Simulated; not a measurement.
# MgO: no result

System: MgO, an experimental structure (space group Fm-3m); the cell holds 2 atoms. Source: COD entry 9006748; the sample's temperature and pressure aren't taken into account, and it need not be the stable phase.

The calculation used DFT, PBE, PAW, plane waves, scalar-relativistic.

```yaml
crystal:
  lattice:
    - [0.0, 2.108, 2.108]
    - [2.108, 0.0, 2.108]
    - [2.108, 2.108, 0.0]
  atoms:
    - { symbol: Mg, position: [0.0, 0.0, 0.0] }
    - { symbol: O, position: [0.5, 0.5, 0.5] }
hamiltonian:
  xc: pbe
  pseudopotentials: { kind: paw }
basis:
  ecutwfc: 420
kpoints:
  mp_grid: { grid: [9, 9, 9] }
scf:
  occupations: { method: gaussian, width: 0.1 }
  lower_state_search: "off"
  algorithm: density_mixing
  max_iter: 70
  mixing: { algorithm: anderson, ndim: 1, beta: 0.7, preconditioner: none }
output:
  forces: true
  stress: true
```

The starting density is a sum of atomic densities corrected by a trained network, so it is already close to self-consistency.

Gaps of semilocal functionals run low against measured ones.

Launched as:
```sh
dft run input.yaml --threads 2 --pin off --max-ram 5120MiB --backend cpu --events-out ev --progress --plain --runs-dir out
```

It took 1.9 s on 2 threads of Arm Neoverse V1 (shared host), peak memory 0.21 GiB.

```
iteration  Harris–Foulkes energy + 2495 (eV)  density residual (eV)
        1                             0.8679               7.44e-06
        2                             0.8675               1.66e-05
        3                             0.8675               1.12e-05
        4                             0.8675               1.20e-05
        5                             0.8675               1.31e-05
        6                             0.8675               1.44e-05
        7                             0.8675               1.58e-05
       14                             0.8675               3.02e-05
       20                             0.8675               5.26e-05
       26                             0.8675               9.12e-05
       32                             0.8674               1.58e-04
       39                             0.8674               3.00e-04
       45                             0.8673               5.19e-04
       51                             0.8672               8.99e-04
       57                             0.8670               1.56e-03
       64                             0.8666               2.96e-03
       66                             0.8664               3.55e-03
       67                             0.8663               3.89e-03
       68                             0.8662               4.26e-03
       69                             0.8661               4.67e-03
       70                             0.8660               5.12e-03
```

The run ends with: did not converge after 70 iterations: dr2 = 5.12e-3 (threshold 1.00e-7), under the density mixer `anderson` [...]

**Question.** What is the cause, and what cures it?

**Answer.** The residual grows instead of falling: it starts at 7.4e-06 eV and lies around 2e-03 eV in the last third of the run, so the iteration is unstable (each step overshoots). The setting at fault is “linear mixing, β 0.7, no preconditioner”: with the default settings (MSR1 mixing, preconditioner none) the same cell converges in 6 iterations, with a gap of 4.72 eV on the k-mesh. Simple mixing is stable only while β stays under 2 divided by the largest eigenvalue of the (preconditioned) dielectric matrix; here it overshoots. Changes that cure it: Kerker preconditioner added (5 iterations); mixing history raised to 8 (5 iterations); a switch to direct minimisation allowed after 20 iterations, with a limit of 70 (56 iterations); β lowered to 0.175 (13 iterations).
